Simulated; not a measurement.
**Sr$_{2}$IN**

```
Sr I N
1.0
     2.01108    1.16110    7.75420
    -2.01108    1.16110    7.75420
     0.00000   -2.32219    7.75420
Sr I N
2 1 1
Direct
  0.22328 0.22328 0.22328
  0.77672 0.77672 0.77672
  0.00000 0.00000 0.00000
  0.50000 0.50000 0.50000
```

Atom numbers follow the list: Sr1, Sr2, I3, N4.

The cell is the one relaxed in the Materials Project (mp-569677), not relaxed further here; entries there can be hypothetical.

No spin–orbit coupling, which matters for the heavy atoms here.

Levels of theory: DFT, PBEsol, all-electron LAPW, scalar-relativistic; DFT, PBEsol, PAW with the program's default frozen-core files, scalar-relativistic; DFT, PBEsol, all-electron PAW with datasets made for the crystal, scalar-relativistic.

For LAPW: a Γ-centred 9×9×9 k mesh, Fermi–Dirac smearing of 0.02 eV, basis error target 0.5 meV/atom, no spin polarisation. PAW takes a cutoff of 420 eV at this cell (files made with PBE, cores remade for this functional). The crystal-made all-electron datasets (AE datasets) take a cutoff of 240 eV at this cell. The runs share mesh, smearing and spin set-up. Values come from LAPW unless marked.

No spin–orbit coupling: at heavy atoms the gradients can be off by tens of per cent for that reason.

```
Largest force   : 0.052 eV/Å on Sr1
Volume per atom : 27.16 Å³
```

Task: Field gradients Vzz (crystal-made datasets): what does the calculation give?

Result: Sr1 3.53 (η = 0.00), I3 18.18 (η = 0.00), N4 0.76 (η = 0.00) in 10²¹ V/m².

Task: Give the computed value. Pressure at this cell.

Result: -1.84 GPa.

Task: Stress xx, yy, zz (compression positive): what does the calculation give?

Result: -2.00, -2.00, -1.52 GPa.

Task: Bader charges (from the PAW run): what does the calculation give?

Result: Sr1 +1.36, I3 -0.80, N4 -1.91 e.

Task: Löwdin charges (with 0.70 e of the cell spilling out of the atomic basis, so their sizes and signs hang on that basis): what does the calculation give?

Result: Sr1 1.51, I3 -0.63, N4 -1.69 e.

Task: Band gap: what does the calculation give?

Result: 1.75 eV, indirect from F (0.5, 0, 0.5) to Γ.

Task: Give the computed value. Smallest direct gap on the path.

Result: 1.89 eV.

Timing: 3 timed runs behind this (inputs of 4 atoms) took 31 to 68 s of wall time each, on one thread (processor not recorded). The program was a development build.
